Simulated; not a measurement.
Runs of the program on Sn. Symmetry: I4_1/amd, No. 141, tetragonal system. The conventional cell has a = 5.880 Å, b = 5.880 Å, c = 3.199 Å, α = 90.00°, β = 90.00°, γ = 90.00°. Sn (site symmetry -4m2) is surrounded by 6 Sn at 3.05 to 3.20 Å.

```csv
task,level,cell,k mesh,cutoff (eV),smearing,gap on the mesh (eV),pressure (GPa),relaxed volume (Å³/atom)
phonons,LDA,as given,7 × 7 × 7,225,fermi-dirac 0.05 eV,none,-,-
single point,LDA,as given,9 × 9 × 9,208,gaussian 0.02 eV,none,(a),-
band structure,r2SCAN,as given,9 × 9 × 9,208,fermi-dirac 0.05 eV,-,-0.1,-
relaxation of cell and atoms,revPBE+D4,relaxed,9 × 9 × 9,-,fermi-dirac 0.05 eV,-,0.0,27.10
relaxation of cell and atoms,RPBE,relaxed,9 × 9 × 9,-,fermi-dirac 0.05 eV,-,0.0,29.28
```

Alike in all rows: potentials or basis all-electron LAPW, scalar-relativistic; no spin polarisation; basis error allowed 0.001 eV/atom.

Task: Fill in the values left out.

Result: (a) -2.8.

Caveats: the k mesh is thin for a metal, which can move the energy by tens of meV per atom (some runs); a metal's response needs a denser mesh (some runs); spin-orbit coupling is left out, which moves the levels of the heavy elements (some runs).

A k mesh can miss the band edges, and the runs leave out spin-orbit coupling on Sn.

A gap of «none» marks a metal or a gap under the smearing width.

Runs at the PBE level aren't shown here.

Wall times: LDA single point (2 atoms), 15 s; r2SCAN band structure (2 atoms), 41 s; RPBE cell relaxation (2 atoms), 65 s; revPBE+D4 cell relaxation (2 atoms), 92 s; LDA phonon run, 2.5 min. They ran on one thread of Arm Neoverse N1 or Arm Neoverse V1. This isn't a like-for-like benchmark. The hosts were shared with other jobs. The program was a development build.
